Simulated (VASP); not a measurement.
Here is a VASP 6.6.1 calculation.

INCAR

```
SYSTEM = SiO2
PREC = Accurate
ENCUT = 600
EDIFF = 1E-7
ISMEAR = 0
SIGMA = 0.03
LREAL = .FALSE.
LASPH = .TRUE.
NELM = 80
ALGO = Normal
ISIF = 3
LWAVE = .FALSE.
LCHARG = .FALSE.
GGA = PS
IBRION = 2
NSW = 90
EDIFFG = -0.005
PSTRESS = 61.4
KPAR = 4
```

The input KPOINTS:

```
Automatic mesh
0
G
  6 6 5
  0 0 0
```

File POSCAR:

```
SiO2                                    
1.0
    4.7042293496     -0.0000000000      0.0000000000
   -2.3521146748      4.0739821219      0.0000000000
    0.0000000000     -0.0000000000      5.2764618422
  Si              O             
     3     6
Direct
     0.5491822393400795    0.0000000000000000    0.3333333332999970
     0.0000000000000146    0.5491822393401085    0.6666666667000030
     0.4508177606599062    0.4508177606598915    0.0000000000000000
     0.1026954115385084    0.4002614860014860    0.9040414764414607
     0.5997385139984844    0.7024339255369751    0.2373748097414580
     0.2975660744630073    0.8973045884615387    0.5707081431414637
     0.4002614860014685    0.1026954115384613    0.0959585235585390
     0.7024339255370223    0.5997385139985137    0.7626251902585423
     0.8973045884615092    0.2975660744630249    0.4292918568585360
```

Potentials or basis: VASP PAW PBE potentials, release 64 (Si, O).

Run with:

```bash
$ cat potpaw_PBE.64/Si/POTCAR potpaw_PBE.64/O/POTCAR > POTCAR
$ mpirun -np 4 vasp_std > vasp.out
```

(1) What does it give for the relaxed cell?

(2) What does it give for the band gap on the k mesh?

Answers

(1) a = 4.704 Å, b = 4.704 Å, c = 5.274 Å, α = 90.00°, β = 90.00°, γ = 120.00°.

(2) 6.08 eV, indirect (least direct gap 6.24 eV).

Caveat: the cell is relaxed towards a set pressure, so the enthalpy falls and the energy may rise; an odd mesh through Γ misses points on the zone boundary, where band edges often lie.

Time and hardware: the PBEsol cell relaxation behind this (9 atoms in its input) took 54 s on 4 MPI ranks of Intel Xeon 6975P-C (Granite Rapids). The host was shared with other jobs, which can slow a run.
